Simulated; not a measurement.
**How far is PAW off for SnIr?**

```
Sn Ir
1.0
     3.99409    0.00000    0.00000
    -1.99704    3.45898    0.00000
     0.00000    0.00000    5.64292
Sn Ir
2 2
Direct
  0.66667 0.33333 0.75000
  0.33333 0.66667 0.25000
  0.00000 0.00000 0.50000
  0.00000 0.00000 0.00000
```

Atom numbers follow the list: Sn1, Sn2, Ir3, Ir4.

The conventional cell has a = 3.994 Å, b = 3.994 Å, c = 5.643 Å, α = 90.00°, β = 90.00°, γ = 120.00°. Sn (atom 1) is surrounded by 6 Ir at 2.70 Å. Ir (atom 3) has 6 Sn at 2.70 Å and 2 Ir at 2.82 Å as nearest neighbours.

Structure from Materials Project entry mp-20033 (possibly hypothetical), not relaxed further.

Spin–orbit coupling is left out, though it moves levels of the heavy atoms by tenths of an eV or more.

Methods: DFT, PBEsol, PAW with the program's default frozen-core files, scalar-relativistic; DFT, PBEsol, all-electron LAPW, scalar-relativistic.

For PAW: a Γ-centred 10×10×6 k mesh, Fermi–Dirac smearing of 0.05 eV, cutoff 420 eV, no spin polarisation; the PAW files were made with PBE, and the program remakes their frozen cores for this functional. LAPW targets a basis error of 1 meV/atom. The runs share mesh, smearing and spin set-up. Plane-wave (PAW) pressures include the program's estimate of the Pulay term.

Stress and pressure are positive in compression.

Levels count from the Fermi level.

PAW results:

```csv
quantity,PAW
pressure (GPa),-2.70
stress xx (GPa),-2.29
stress zz (GPa),-3.51
highest filled level at M (eV),-0.422
lowest empty level at M (eV),2.852
highest filled level at K (eV),-0.534
lowest empty level at K (eV),1.674
highest filled level at Γ (eV),-0.474
lowest empty level at Γ (eV),2.629
```

(1) What does LAPW (all electrons) give for the same quantities?

## Answers

(1) 
| quantity | LAPW |
| --- | --- |
| pressure (GPa) | -2.74 |
| stress xx (GPa) | -2.34 |
| stress zz (GPa) | -3.55 |
| highest filled level at M (eV) | -0.422 |
| lowest empty level at M (eV) | 2.851 |
| highest filled level at K (eV) | -0.534 |
| lowest empty level at K (eV) | 1.673 |
| highest filled level at Γ (eV) | -0.474 |
| lowest empty level at Γ (eV) | 2.629 |

Of two timed runs behind this (inputs of 4 atoms), the shorter needed 36 s of wall time and the longer 2.9 min, on one thread (processor not recorded). Launch command: `dft run input.yaml --threads 1 --pin off --max-ram 3072MiB --backend cpu --events-out ev --progress --plain --runs-dir out`. The program was a development build.
